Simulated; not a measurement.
A plane-wave DFT run (scalar-relativistic PAW potentials unless the input names others): input and command.

```yaml
crystal:
  lattice:
    - [2.6696424162, -2.6697178139, -0.019949632]
    - [2.6696424162, 2.6697178139, -0.019949632]
    - [-2.6344944983, 0.0, 4.7182116849]
  atoms:
    - { symbol: Ti, position: [0.1250015788, 0.8749984212, 0.25] }
    - { symbol: Ti, position: [0.8749984212, 0.1250015788, 0.75] }
    - { symbol: O, position: [0.3351078714, 0.0851123351, 0.6702188308] }
    - { symbol: O, position: [0.6648921286, 0.9148876649, 0.3297811692] }
    - { symbol: O, position: [0.9148876649, 0.6648921286, 0.8297811692] }
    - { symbol: O, position: [0.0851123351, 0.3351078714, 0.1702188308] }
basis:
  ecutwfc: 420
kpoints:
  mp_grid: { grid: [6, 6, 6] }
hamiltonian:
  xc: pbe
  hubbard: { sites: [{ species: Ti, l: d, u_eff: 4.0 }] }
scf:
  occupations: { method: gaussian, width: 0.02 }
  mixing: { algorithm: broyden, beta: 1.5, ndim: 1, preconditioner: none }
  max_iter: 75
output:
  forces: true
  eigenvalues: true
  stress: true
```

```bash
dft run input.yaml --threads 1 --pin off --max-ram 2560MiB --backend cpu --events-out ev --progress --plain --runs-dir out
```

Q: What is wrong with this input?

A: The program refuses it, because of mixing far too strong (scf.mixing: not typed → {"algorithm": "broyden", "beta": 1.5, "ndim": 1, "preconditioner": "none"}). Without that key it is accepted.

Abridged log:
```
Error: invalid value for `scf.mixing.beta`: must be finite and in (0, 1]; got 1.5
```